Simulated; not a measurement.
Mechanical response of SiOs (Pm-3m)

```
Si Os
1.0
     2.93585    0.00000    0.00000
     0.00000    2.93585    0.00000
     0.00000    0.00000    2.93585
Si Os
1 1
Cartesian
  1.4679 1.4679 1.4679
  0.0000 0.0000 0.0000
```

Conventional cell: a = 2.936 Å, b = 2.936 Å, c = 2.936 Å, α = 90.00°, β = 90.00°, γ = 90.00°. Si (atom 1) is surrounded by 8 Os at 2.54 Å. Os (atom 2) is surrounded by 8 Si at 2.54 Å.

Level of theory, where no other is named: r²SCAN, all-electron LAPW, scalar-relativistic. k mesh 14×14×14, strains of ±0.005, Fermi-Dirac smearing of 0.080 eV, basis error target 0.5 meV/atom. The cell was relaxed by PAW under this functional. The structure is one entry of a database and needn't be the stable phase.

The cell is cubic and carries a residual pressure of 0.06 GPa at this level. Each strain component that symmetry leaves independent is applied at ±0.005, the ions relax wherever a strain frees them, and the stress (tension positive, GPa) is read. Shears are engineering strains, γ = 2ε.

| strain | size | σxx | σyy | σzz | σyz | σxz | σxy |
| --- | --- | --- | --- | --- | --- | --- | --- |
| xx | -0.005 | -3.2038 | -0.8917 | -0.8917 | 0.0000 | 0.0000 | 0.0000 |
| xx | +0.005 | 2.9733 | 0.7555 | 0.7555 | 0.0000 | 0.0000 | 0.0000 |
| yz | -0.005 | -0.0622 | -0.0669 | -0.0669 | -0.5282 | 0.0000 | 0.0000 |
| yz | +0.005 | -0.0622 | -0.0669 | -0.0669 | 0.5282 | 0.0000 | 0.0000 |

A central difference gives one constant, for example C11 ≈ (2.9733 − (-3.2038))/(0.01) = 617.7 GPa; the program then imposes the crystal's symmetry on the whole matrix.

(1) What are the independent elastic constants?

(2) Do they meet the Born conditions?

(3) What moduli does a random aggregate of grains have?

(4) With the density of 14.326 g/cm³, how fast does sound travel, and what Debye temperature follows?

(5) How far do the constants move if PAW replaces LAPW in the same cell?

Answers

(1) C11 = 617.7, C12 = 164.7, C44 = 105.6 GPa.

(2) C11 − C12 = 453.0, C11 + 2C12 = 947.2 and C44 = 105.6 GPa must all be positive, so the crystal is elastically stable; that says nothing yet of its phonons.

(3) B = (C11 + 2C12)/3 = 315.7 GPa. G_V = (C11 − C12 + 3C44)/5 = 154.0 and G_R = 5(C11 − C12)C44/(4C44 + 3(C11 − C12)) = 134.3, so G_H = 144.1 GPa. Then E = 9BG/(3B + G) = 375.3 GPa, ν = (3B − 2G)/(6B + 2G) = 0.302 and B/G = 2.19, on the ductile side of Pugh's 1.75 (a rule of thumb).

(4) 

```json
{"direction": "[100]", "slow (m/s)": "2715", "middle (m/s)": "2715", "fast (m/s)": "6566"}
{"direction": "[110]", "slow (m/s)": "2715", "middle (m/s)": "3976", "fast (m/s)": "5889"}
{"direction": "[111]", "slow (m/s)": "3605", "middle (m/s)": "3605", "fast (m/s)": "5645"}
```

The mean of v⁻³ over directions and branches gives v_m = 3498 m/s and θ_D = (ħ/k_B) v_m (6π²n)^(1/3) = 447 K, n being atoms per volume. Young's modulus spans 285 to 548 GPa over directions, and the universal anisotropy index is 0.73.

(5) 

```
constant  LAPW (GPa)  PAW (GPa)  difference
     C11       617.7      619.2         1.5
     C12       164.7      165.4         0.7
     C44       105.6      105.7         0.1
```

Limits of these numbers: responses of metals move with mesh and smearing; no spin-orbit coupling on heavy atoms; the softest shear constant rests on one k mesh, and a soft shear can herald a distortion on cooling; the frozen-core PAW files of the compared runs were fitted under PBE, their cores solved anew for this functional.

Timing: of two timed runs behind this (r2SCAN elastic-constant; inputs of 2 atoms), the shorter took 64 s of wall time and the longer 7 min, on one thread of Arm Neoverse V2. Launch command: `dft run input.yaml --threads 1 --pin off --max-ram 2560MiB --backend cpu --events-out ev --progress --plain --runs-dir out`. The hosts were shared, and the program was a development build.
